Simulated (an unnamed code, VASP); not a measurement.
Given: the input of a run of the unnamed code on GaHO2.

File input.yaml:

```yaml
crystal:
  lattice:
    - [2.96465307, 0.0, 0.0]
    - [0.0, 4.33355558, 0.0]
    - [0.0, 0.0, 4.90006945]
  atoms:
    - { symbol: Ga, position: [0.0, 0.77524548, 0.00125106] }
    - { symbol: Ga, position: [0.5, 0.22475452, 0.50125106] }
    - { symbol: O, position: [0.5, 0.00880001, 0.85025605] }
    - { symbol: O, position: [0.0, 0.99119999, 0.35025605] }
    - { symbol: O, position: [0.5, 0.49504401, 0.14304534] }
    - { symbol: O, position: [0.0, 0.50495599, 0.64304534] }
    - { symbol: H, position: [0.0, 0.69493496, 0.51874755] }
    - { symbol: H, position: [0.5, 0.30506504, 0.01874755] }
hamiltonian:
  xc: pbe
  pseudopotentials: { kind: paw }
kpoints:
  mp_grid: { grid: [9, 6, 6] }
scf:
  occupations: { method: fermi_dirac, width: 0.05 }
output:
  forces: true
  stress: true
  eigenvalues: true
```

Potentials or basis: unnamed-code PAW.

The run is started by

```console
$ dft run input.yaml --threads 4 --pin off --max-ram 10240MiB --backend cpu --events-out ev --progress --plain --runs-dir out
```

Problem. Set up the same calculation for VASP 6.6.1. Potentials there: VASP PAW PBE potentials, release 64 (Ga_d, O, H).

Solution. As run (the cutoff follows the program's own potentials):

INCAR

```
SYSTEM = GaHO2
ALGO = Normal
EDIFF = 1E-7
ENCUT = 520
GGA = PE
ISIF = 2
ISMEAR = -1
LASPH = .True.
LCHARG = .True.
LELF = .True.
LREAL = .False.
LVHAR = .True.
LWAVE = .False.
NBANDS = 36
NELM = 80
PREC = Accurate
SIGMA = 0.05
```

File KPOINTS:

```
k-points
0
Gamma
  9 6 6
  0 0 0
```

Contents of POSCAR:

```
GaHO2
1.0
    2.9646530700      0.0000000000      0.0000000000
    0.0000000000      4.3335555800      0.0000000000
    0.0000000000      0.0000000000      4.9000694500
Ga O H
2 4 2
Direct
    0.0000000000      0.7752454800      0.0012510600
    0.5000000000      0.2247545200      0.5012510600
    0.5000000000      0.0088000100      0.8502560500
    0.0000000000      0.9911999900      0.3502560500
    0.5000000000      0.4950440100      0.1430453400
    0.0000000000      0.5049559900      0.6430453400
    0.0000000000      0.6949349600      0.5187475500
    0.5000000000      0.3050650400      0.0187475500
```

Potentials or basis: VASP PAW PBE potentials, release 64 (Ga_d, O, H).

Command:

```bash
$ cat potpaw_PBE.64/Ga_d/POTCAR potpaw_PBE.64/O/POTCAR potpaw_PBE.64/H/POTCAR > POTCAR
$ mpirun -np 1 vasp_std > vasp.out
```

Both were run:

|  | VASP | unnamed code | unnamed code less VASP |
| --- | --- | --- | --- |
| gap on the k mesh at the Fermi level (eV) | 3.41 | 3.41 | +0.007 |
| least direct gap on the mesh (eV) | 3.41 | 3.41 | +0.007 |
| pressure (GPa) | 8.6 | 7.9 | -0.74 |
| largest component of the traceless stress (GPa) | 0.23 | 0.26 | +0.024 |
| rms of the force components (eV/Å) | 0.117 | 0.084 | -0.0326 |

Atom by atom the forces differ by 0.034 eV/Å (rms over components). The functional is the same, so the differences come from potentials, cutoffs and numerics.

Caveats: odd divisions of the mesh miss points on the zone boundary, where band edges often lie, so the gap on the mesh can be too wide (unnamed code); the pressure holds a Pulay correction of +1.0 GPa for the finite cutoff (unnamed code). Expect the measured gap to be larger: semilocal functionals such as PBE lack the derivative discontinuity.

How long it took:

|  | unnamed code | VASP |
| --- | --- | --- |
| wall time | 3 s | not given |
| run on | 4 threads | 1 core |
| processor | Arm Neoverse V2 | Intel Xeon 6975P-C (Granite Rapids) |
| launch command | `dft run input.yaml --threads 4 --pin off --max-ram 10240MiB --backend cpu --events-out ev --progress --plain --runs-dir out` | `mpirun -np 1 vasp_std > vasp.out` |

Each time is that of a single run on a host shared with other jobs, which can slow it. A run may also have computed things that aren't shown. The unnamed code was a development build.
